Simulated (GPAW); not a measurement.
Crystal: BeTe.

```
Te Be
1.0
     0.00000    2.77000    2.77000
     2.77000    0.00000    2.77000
     2.77000    2.77000    0.00000
Te Be
1 1
Direct
  0.75000 0.75000 0.75000
  0.00000 0.00000 0.00000
```

```yaml
Program: GPAW 26.7.0
Task: relaxation of cell and atoms
Functional: PBE
Dispersion: D3(BJ)
Potentials_or_basis: GPAW PAW data sets (gpaw-data 1.2.1)
Cutoff: 800 eV
Basis: pw
k_mesh: 8 × 8 × 8
Occupations: fermi-dirac, width 0.05 eV
Spin: no spin polarisation
```

At the start: pressure 1.6 GPa; volume 21.25 Å³/atom.

Question: How do energy, volume and symmetry change on relaxing?

Answer: Over 5 steps the energy falls by 2.5 meV/atom and the volume is 21.81 Å³/atom (+2.6 %); space group F-43m (No. 216, to 0.05 Å).

The path:
| step | energy change (eV) | largest force (eV/Å) | pressure (GPa) | volume (Å³) |
| --- | --- | --- | --- | --- |
| 1 | 0.0000 | 0.0000 | 1.58 | 42.51 |
| 2 | -0.0012 | 0.0000 | 1.37 | 42.64 |
| 3 | -0.0031 | 0.0000 | 0.98 | 42.89 |
| 4 | -0.0046 | 0.0000 | 0.47 | 43.23 |
| 5 | -0.0051 | 0.0000 | -0.09 | 43.61 |

Final structure:
```xyz
2
Lattice="0.0000 2.7938 2.7938 2.7938 0.0000 2.7938 2.7938 2.7938 0.0000" Properties=species:S:1:pos:R:3 pbc="T T T"
Te    4.1907    4.1907    4.1907
Be    0.0000    0.0000    0.0000
```

Caveat: the real-space grid changes only in steps as the cell moves.

Timing: the PBE+D3(BJ) cell relaxation behind this (2 atoms in its input) took 2 min of wall time on one thread of AMD EPYC 7571. The host was shared with other jobs, which can slow a run.
